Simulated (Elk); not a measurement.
## PtSe$_{2}$ with the speed of light scaled

```
Pt Se
1.0
     3.72400    0.00000    0.00000
    -1.86200    3.22508    0.00000
     0.00000    0.00000    5.06200
Pt Se
1 2
Direct
  0.00000 0.00000 0.00000
  0.33333 0.66667 0.25000
  0.66667 0.33333 0.75000
```

The cell is entry 9009117 of the Crystallography Open Database, unrelaxed; the entry departs somewhat from later or room-temperature determinations.

Level of theory: DFT with PBE, scalar-relativistic, in Elk 11.2.3 (with local patches); a Γ-centred 10×10×6 k mesh, Fermi–Dirac smearing of 0.054 eV, R·Kmax = 7.5, lmax = 8, sphere radii Pt 2.41, Se 2.06 bohr, no spin polarisation. all-electron APW+lo with Dirac cores.

Spin–orbit coupling is left out of the bands (the Dirac cores keep it), which matters for the heavy atoms. Elk's basis wasn't converged run by run.

The speed of light is multiplied by the factor in the first column at a fixed cell: 100 is the non-relativistic limit, and factors under 1 make relativity stronger than in nature. Core levels are depths below the Fermi level (valence top where gapped); d and s states are counted within 12 eV under the Fermi level.

| c/c0 | N(EF), interpolated DOS (states/eV/atom) | Pt 5s (eV) | Pt 4p splitting (eV) | centre of filled d (eV) | filled s in the sphere (e) | sphere electrons − Z, Pt |
| --- | --- | --- | --- | --- | --- | --- |
| 0.75 | 0.05 | 128.2 | 207.88 | ? | 0.68 | -1.710 |
| 1 | 0.14 | 99.6 | 90.54 | -4.27 | ? | -1.731 |
| 2 | 0.20 | 81.8 | 18.58 | -4.53 | 0.27 | -1.701 |
| 100 | 0.22 | ? | 0.01 | -4.62 | 0.24 | -1.685 |

**Question.** What belongs in the row "100", column "Pt 5s (eV)"?

**Answer.** 77.1.

**Question.** What belongs in the row "1", column "filled s in the sphere (e)"?

**Answer.** 0.41.

**Question.** Give the missing entry: row "0.75", column "centre of filled d (eV)".

**Answer.** -3.90.

**Question.** One more run gave N(EF), interpolated DOS (states/eV/atom) = 0.17, Pt 5s (eV) = 89.1, Pt 4p splitting (eV) = 47.90, centre of filled d (eV) = -4.42, filled s in the sphere (e) = 0.32, sphere electrons − Z, Pt = -1.719. By which factor was the speed of light scaled?

**Answer.** 1.3. The s level of the table deepens steadily as c falls, which places it among the rows.

**Question.** How does the Pt 4p splitting scale with c?

**Answer.** From c/c0 = 0.75 to 2 it falls from 207.88 to 18.58 eV, a power of c^-2.46. First-order theory gives c^−2; the excess comes from higher orders in (Z/c)², which pull the p1/2 state in.

Timing: 5 timed runs behind this (inputs of 3 atoms) took 87 to 95 s of wall time each (median 91 s), on one thread of Arm Neoverse V1. Launch command: `OMP_NUM_THREADS=1 elk`. The hosts were shared with other jobs, which can slow a run.
